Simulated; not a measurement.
The system is LaNiC2.

```
La Ni C
1.0
     3.99680    0.00000    0.00000
     0.00000    2.26940    3.05973
     0.00000   -2.26940    3.05973
La Ni C
1 1 2
Direct
  0.00000 0.00054 0.00054
  0.50000 0.61158 0.61158
  0.50000 0.15180 0.45108
  0.50000 0.45108 0.15180
```

The cell is a database's computed one.

Base run:

- Program: an electronic-structure code
- Functional: PBE
- Potentials or basis: built-in PAW
- Cutoff: 420 eV (not typed: the program's choice for these potentials)
- k mesh: 12 × 13 × 13
- Occupations: fermi-dirac, width 0.05 eV
- Spin: collinear spin, ferromagnetic start
- Starting moments: [0.0, 1.0, 0.0, 0.0] μB

Its results: band gap on the k mesh none (metal or under the smearing width); pressure 1.6 GPa; net moment 0.00 μB per cell; largest force 0.129 eV/Å.

Task: The run is repeated on the same cell with these changes: cutoff from 420 eV (not typed: the program's choice for these potentials) to 300 eV; k mesh from 12 × 13 × 13 to 7 × 7 × 7. What comes out?

Result: Band gap on the k mesh none (metal or under the smearing width); pressure 2.1 GPa; net moment 0.00 μB per cell; largest force 0.321 eV/Å.

Caveats: the starting moments weren't kept; the pressure holds a Pulay correction of +13.6 GPa for the finite cutoff (some runs); the cutoff lies under the one recommended for these potentials (some runs).

Timing: of two timed runs behind this (PBE single point; inputs of 4 atoms), the shorter took 7.9 s of wall time and the longer 88 s, on 2 threads of Arm Neoverse V2. Launch command: `dft run input.yaml --threads 2 --pin off --max-ram 5120MiB --backend cpu --events-out ev --progress --plain --runs-dir out`. The hosts were shared, and the program was a development build.
